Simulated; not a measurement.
# Th: energy and pressure over a range of volumes

One table from this session's results is given with a row withheld; the runs are named, their logs left out.

Program: an electronic-structure code. Level of theory: DFT PBE, scalar-relativistic. These are calculated values, not measurements.

### The starting structure

It takes space group Im-3m (No. 229, cubic). Conventional cell: a = 4.110 Å, b = 4.110 Å, c = 4.110 Å, α = 90.00°, β = 90.00°, γ = 90.00°. Around Th (site symmetry m-3m) lie 8 Th at 3.56 Å.

Structure file:

```cif
data_structure
_symmetry_space_group_name_H-M 'Im-3m'
_symmetry_Int_Tables_number 229
_cell_length_a 4.1100
_cell_length_b 4.1100
_cell_length_c 4.1100
_cell_angle_alpha 90.000
_cell_angle_beta 90.000
_cell_angle_gamma 90.000
_cell_volume 69.43
loop_
_atom_site_label
_atom_site_type_symbol
_atom_site_symmetry_multiplicity
_atom_site_Wyckoff_symbol
_atom_site_fract_x
_atom_site_fract_y
_atom_site_fract_z
_atom_site_occupancy
Th1 Th 2 a 0.00000 0.00000 0.00000 1
```

The file gives the conventional cell by its symmetry; the runs use the cell typed in the input.

Structure: COD 9008553, as refined from experiment and not relaxed.

Set-up of the first run:

input.yaml reads:

```yaml
crystal:
  lattice:
    - [-2.0201627615, 2.0201627615, 2.0201627615]
    - [2.0201627615, -2.0201627615, 2.0201627615]
    - [2.0201627615, 2.0201627615, -2.0201627615]
  atoms:
    - { symbol: Th, position: [0.0, 0.0, 0.0] }
kpoints:
  mp_grid: { grid: [14, 14, 14] }
scf:
  occupations: { method: fermi_dirac, width: 0.03 }
hamiltonian:
  xc: pbe
  pseudopotentials: { kind: all_electron, lapw: { basis_error: 0.001 } }
output:
  forces: true
  stress: true
  eigenvalues: true
```

Among the steps run: Volume × 0.95, LAPW; Volume × 0.95, PAW; Volume × 0.95, crystal datasets; Volume × 0.975, LAPW; Volume × 0.975, PAW; Volume × 1.025, LAPW; Volume × 1.025, PAW; Volume × 1.05, LAPW; Volume × 1.05, PAW; Volume × 1.05, crystal datasets.

One of the session's tables, all rows but one given; the rest of the session is left out.

It belongs to the step «The equation of state». 

```
          method  volume (Å³/atom)  pressure (GPa)
            LAPW            32.978           -0.88
            LAPW            33.845           -2.14
            LAPW            34.713           -3.28
            LAPW            35.581           -4.34
            LAPW            36.449           -5.33
             PAW            32.978           -0.94
             PAW            33.845               ?
             PAW            34.713           -3.34
             PAW            35.581           -4.40
             PAW            36.449           -5.38
crystal datasets            32.978           -0.88
crystal datasets            34.713           -3.28
crystal datasets            36.449           -5.33
```

Estimate the missing values for PAW, 33.845.

As computed: pressure (GPa): -2.20. In the column «pressure (GPa)» it lies between crystal datasets, 34.713 (-3.28) and LAPW, 33.845 (-2.14).

Caveats from the session: Warnings in the runs' records: gradients without spin orbit, crystal datasets made.

Timing: 13 timed runs behind this took 2.7 to 12 s of wall time each (median 6.9 s), on one thread of Intel Xeon Platinum 8488C (Sapphire Rapids), where recorded. Launch command of the longest: `dft run input.yaml --threads 1 --pin off --max-ram 2048MiB --backend cpu --events-out ev --progress --plain --runs-dir out`. Some hosts were shared with other jobs. The program was a development build.
